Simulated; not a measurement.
Bi$_{2}$Se$_{3}$: stiffness from a series of strains

```
CELL_PARAMETERS angstrom
2.07150 1.19598 9.54533
-2.07150 1.19598 9.54533
0.00000 -2.39196 9.54533
ATOMIC_POSITIONS crystal
Bi 0.40080 0.40080 0.40080
Bi 0.59920 0.59920 0.59920
Se 0.00000 0.00000 0.00000
Se 0.21170 0.21170 0.21170
Se 0.78830 0.78830 0.78830
```

Atoms are numbered in the order listed.

Conventional cell: a = 4.143 Å, b = 4.143 Å, c = 28.636 Å, α = 90.00°, β = 90.00°, γ = 120.00°. Bi (atom 1) is surrounded by 6 Se at 2.85 to 3.07 Å. Se (atom 3) has 6 Bi at 3.07 Å as nearest neighbours. Se (atom 4) has 3 Bi at 2.85 Å as nearest neighbours.

The cell is COD entry 9011965, as deposited and not checked against the literature; nothing was relaxed.

No spin–orbit coupling, which matters for the heavy atoms here.

The calculation used DFT, PBE, all-electron LAPW, scalar-relativistic.

The runs use a Γ-centred 6×6×6 k mesh, Fermi–Dirac smearing of 0.03 eV, basis error target 0.5 meV/atom, no spin polarisation.

The strain is applied along the Cartesian axes of the cell as listed (the other components stay zero). Fractional coordinates are held (clamped ions).

σ is the change of stress from the unstrained cell, whose pressure is 2.53 GPa (positive in compression); in σ tension is positive, so slopes are stress–strain coefficients at that pressure.

Only quantities that a quadratic follows smoothly over the whole series are listed; rougher ones are left out.

```tsv
εzz	σzz (GPa)	σxx (GPa)
-0.0300	-2.87	-1.80
-0.0200	-1.89	-1.16
0.0000	0.00	0.00
0.0100	0.91	0.53
0.0200	1.79	1.02
0.0300	2.65	1.48
```

**Question.** Fit the series and read off the stiffness at zero strain.

**Answer.** Least-squares fits y = p0 + p1 x + p2 x² to the rows give σzz (GPa): p1 = 92, p2 = -120; σxx (GPa): p1 = 54.6, p2 = -180. So C33 = 92 GPa and C13 = 55 GPa, for these axes.

**Question.** One run, at εzz = -0.0100, is withheld. Predict its row.

**Answer.** The fits give -0.93, -0.56; the run gave -0.93, -0.56.

Time and hardware: 7 timed runs behind this (inputs of 5 atoms) took 55 s to 2.4 min of wall time each (median 75 s), on 2 threads of Arm Neoverse V1 or Arm Neoverse V2. Launch command: `dft run input.yaml --threads 2 --pin off --max-ram 6144MiB --backend cpu --events-out ev --progress --plain --runs-dir out`. The hosts were shared with other jobs. The program was a development build.
